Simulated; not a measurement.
# Si2N2O: short molecular dynamics at 600 K

Theory: DFT PBEsol, scalar-relativistic, plane waves, PAW. Settings: plane waves to 420 eV, k-mesh 2×2×2 (shifted by 0.5, 0.5, 0.5 steps), Fermi–Dirac smearing 0.052 eV. The mesh is coarse. No spin polarisation.

20 atoms, starting at 1.01 times the perfect crystal's volume (space group Cmc2_1); Langevin thermostat at 600 K (friction 0.02 fs⁻¹), fixed cell; 265 steps of 2 fs. The run is short and not equilibrated.

First frame:

```
Si N O
1.0
     0.00000    5.53580    0.00000
     4.47558    2.76790   -4.88114
    -4.47558    2.76790   -4.88114
Si N O
8 8 4
Cartesian
  1.5806 6.3711 -3.5353
  -2.8950 3.6032 -3.5353
  2.8950 7.4684 -5.9759
  -1.5806 4.7005 -5.9759
  -1.5806 6.3711 -3.5353
  2.8950 3.6032 -3.5353
  -2.8950 7.4684 -5.9759
  1.5806 4.7005 -5.9759
  -2.5225 8.9903 -6.7317
  1.9531 6.2224 -6.7317
  -1.9531 4.8491 -4.2911
  2.5225 7.6170 -4.2911
  2.5225 8.9903 -6.7317
  -1.9531 6.2224 -6.7317
  1.9531 4.8491 -4.2911
  -2.5225 7.6170 -4.2911
  0.0000 6.7095 -8.6746
  0.0000 6.7095 -3.7935
  0.0000 4.3621 -6.2341
  0.0000 4.3621 -1.3529
```

| Property | Result |
| --- | --- |
| Mean temperature over the second half | 555 K |
| Mean pressure over the second half (kinetic part included) | -0.3 GPa |
| Mean potential energy above the perfect crystal (relaxed, at volume ratio 1; its own run had another smearing, without effect beside its gap) | 62 meV/atom |
| Mean-square drift of N from first to last step (mean shift of all atoms removed) | 0.02 Å² |
| Mean-square drift of O from first to last step (mean shift of all atoms removed) | 0.07 Å² |
| Mean-square drift of Si from first to last step (mean shift of all atoms removed) | 0.01 Å² |

Pair distribution functions g(r), second half of the run, up to half the cell's height:

```tsv
r (Å)	N-Si	O-Si
1.45	0.0	0.0
1.55	0.1	2.6
1.65	4.8	14.9
1.75	17.0	0.3
1.85	1.9	0.0
1.95	0.1	0.0
2.05	0.0	0.0
2.15	0.0	0.0
2.25	0.0	0.0
2.35	0.0	0.0
```

Along the run (potential energy from its first value; pressure with the kinetic part):

| t (fs) | T (K) | ΔE_pot (meV/atom) | P (GPa) |
| --- | --- | --- | --- |
| 0.0 | 570 | 0.0 | -1.4 |
| 20.0 | 434 | 43.3 | -1.2 |
| 40.0 | 498 | 49.6 | -1.7 |
| 60.0 | 513 | 54.7 | -0.9 |
| 80.0 | 422 | 60.1 | -1.6 |
| 100.0 | 602 | 63.5 | -0.4 |
| 120.0 | 482 | 89.3 | 0.2 |
| 140.0 | 652 | 54.5 | -0.3 |
| 160.0 | 534 | 42.5 | -0.5 |
| 180.0 | 444 | 52.2 | 1.1 |
| 200.0 | 513 | 52.1 | 1.1 |
| 220.0 | 615 | 65.7 | 0.4 |
| 240.0 | 632 | 75.0 | -2.5 |
| 260.0 | 592 | 77.1 | -1.6 |
| 280.0 | 542 | 46.4 | -0.8 |
| 300.0 | 541 | 48.9 | 0.4 |
| 320.0 | 600 | 57.2 | 0.8 |
| 340.0 | 656 | 44.9 | 2.3 |
| 360.0 | 479 | 57.9 | 0.6 |
| 380.0 | 602 | 47.0 | -1.9 |
| 400.0 | 669 | 53.1 | -2.7 |
| 420.0 | 590 | 60.8 | -2.1 |
| 440.0 | 422 | 55.3 | -2.4 |
| 460.0 | 753 | 46.8 | -1.0 |
| 480.0 | 625 | 76.1 | 0.9 |
| 500.0 | 579 | 80.7 | 0.5 |
| 520.0 | 588 | 72.6 | 1.5 |

Cost: 1 run of about 28 core-minutes (earlier runs that led there not counted), on Arm Neoverse V1 (shared hosts).